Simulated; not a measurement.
The cell is MgCl2 (started from an entry of an open crystallographic database); cell and atoms were relaxed with r2SCAN+rVV10. The symmetry is P-3m1 (No. 164, trigonal); a = 3.623 Å, c = 5.837 Å in the conventional setting, 22.12 Å³ an atom. Mg is surrounded by 6 Cl at 2.50 Å; Cl is surrounded by 3 Mg at 2.50 Å.

```cif
data_structure
_symmetry_space_group_name_H-M 'P-3m1'
_symmetry_Int_Tables_number 164
_cell_length_a 3.6233
_cell_length_b 3.6233
_cell_length_c 5.8375
_cell_angle_alpha 90.000
_cell_angle_beta 90.000
_cell_angle_gamma 120.000
_cell_volume 66.37
loop_
_atom_site_label
_atom_site_type_symbol
_atom_site_symmetry_multiplicity
_atom_site_Wyckoff_symbol
_atom_site_fract_x
_atom_site_fract_y
_atom_site_fract_z
_atom_site_occupancy
Mg1 Mg 1 a 0.00000 0.00000 0.00000 1
Cl1 Cl 2 d 0.33333 0.66667 0.23443 1
```

4 runs of a PAW code on this cell differ in the functional (and in the settings that go with it). Levels are in eV from each run's valence top; v1 is the last filled band, c1 the first empty one.

Run A, mean stress +0.8 GPa (compression positive):
```
point     v4     v3     v2     v1     c1     c2
    Γ  -0.79  -0.29  -0.29   0.00   7.69   9.16
    M  -1.74  -1.56  -0.86  -0.65   8.90  10.11
    K  -2.58  -1.82  -1.15  -1.15   9.61  11.97
    A  -0.71  -0.71  -0.37  -0.37   8.89   9.20
    L  -1.41  -1.06  -0.84  -0.79   8.90   9.73
    H  -2.96  -2.13  -0.58  -0.58  10.43  11.08
```

Run B, mean stress +0.4 GPa (compression positive):
```
point     v4     v3     v2     v1     c1     c2
    Γ  -0.80  -0.29  -0.29   0.00   8.53  10.00
    M  -1.79  -1.60  -0.88  -0.66   9.76  10.96
    K  -2.65  -1.87  -1.18  -1.18  10.49  12.85
    A  -0.73  -0.73  -0.38  -0.38   9.77  10.04
    L  -1.45  -1.09  -0.86  -0.81   9.77  10.57
    H  -3.04  -2.18  -0.60  -0.60  11.35  11.95
```

Run C, mean stress +3.3 GPa (compression positive):
```
point     v4     v3     v2     v1     c1     c2
    Γ  -0.91  -0.30  -0.30   0.00  14.42  15.89
    M  -2.09  -1.84  -1.02  -0.74  15.71  16.94
    K  -3.01  -2.13  -1.38  -1.38  16.46  18.94
    A  -0.81  -0.81  -0.40  -0.40  15.90  15.92
    L  -1.65  -1.25  -0.97  -0.95  15.80  16.35
    H  -3.49  -2.50  -0.70  -0.70  17.82  18.00
```

Run D, mean stress +0.6 GPa (compression positive):
```
point     v4     v3     v2     v1    c1     c2
    Γ  -0.78  -0.30  -0.30   0.00  6.41   7.77
    M  -1.63  -1.49  -0.81  -0.64  7.46   8.68
    K  -2.43  -1.72  -1.08  -1.08  8.13  10.40
    A  -0.70  -0.70  -0.38  -0.38  7.56   7.83
    L  -1.35  -0.99  -0.82  -0.74  7.48   8.27
    H  -2.78  -2.02  -0.56  -0.56  8.94   9.59
```

Q: Match the runs to r2SCAN, DDH-PBE0, PBE0, Hartree-Fock.

A: A is PBE0, B is DDH-PBE0, C is Hartree-Fock, D is r2SCAN. In order of the gap: r2SCAN 6.41, PBE0 7.69, DDH-PBE0 8.53, Hartree-Fock 14.42 eV.

No spin polarisation and no zero-point or thermal motion.

The program warns that its thresholds are loose for a hybrid's stress.

The meshes of the hybrids are coarse, so their gaps aren't converged to the digits shown.

Timing: 8 timed runs behind this (inputs of 3 atoms) took 3.1 to 66 s of wall time each (median 23 s), on 2 threads of Arm Neoverse V1. For example: PBE band structure, 3.1 s; r2SCAN single point, 5.6 s; r2SCAN+rVV10 relaxation, 21 s; PBE0 single point, 40 s. Launch command: `dft run input.yaml --threads 2 --pin off --max-ram 2211MiB --backend cpu --events-out ev --progress --plain --runs-dir out`. Each time covers all that its run computed. The hosts were shared with other jobs. The program was a development build.
